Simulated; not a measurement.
## Structures of CdTe: which is lowest?

Plane-wave DFT with scalar-relativistic PAW potentials, cutoff 420 eV, Γ-centred meshes chosen by cell and gap, Gaussian smearing with energies taken to zero width. Every cell was relaxed (cell and atoms) in a run of its own, within the symmetry of its start. Functional: PBE+D3(BJ).

Relaxed structures (starts from databases or built by putting these elements on another compound's sites):
A. F-43m, 2 atoms in the computed cell, a = 6.517 Å; sites (symmetry × multiplicity) Cd -43m × 4, Te -43m × 4; start: database
B. P3_221, 6 atoms in the computed cell, a = 4.484 Å, c = 10.385 Å; sites (symmetry × multiplicity) Cd .2. × 3, Te .2. × 3; start: built

Task: Rank them by energy. Could pressure change the order?

Result:
| structure | group | E − E(lowest) (meV/atom) | V (Å³/atom) | gap on mesh (eV) |
| --- | --- | --- | --- | --- |
| A | F-43m | 0.0 | 34.59 | 0.72 |
| B | P3_221 | 51 | 30.13 | 0.39 |

A is lowest, 51 meV/atom under B. B is denser by 4.46 Å³/atom, so pressure favours it: ΔE/ΔV, with ΔE in eV and 1 eV/Å³ = 160.2 GPa, gives about 1.8 GPa for equal enthalpy if both cells were rigid, a rough figure since the two compress differently. Other structures may lie lower than all of these, and vibrations aren't counted.

Spin-orbit coupling is left out, which matters for the bands of heavy elements.

Timing: of two timed runs behind this (PBE+D3(BJ) cell relaxation; inputs of 2 to 6 atoms), the shorter took 6.5 s of wall time and the longer 3.1 min, on 1 to 4 threads of Arm Neoverse V1 or Arm Neoverse V2. Launch command of the longer: `dft run input.yaml --threads 1 --pin off --max-ram 2560MiB --backend cpu --events-out ev --progress --plain --runs-dir out`. The hosts were shared, so the times are rough. The program was a development build.
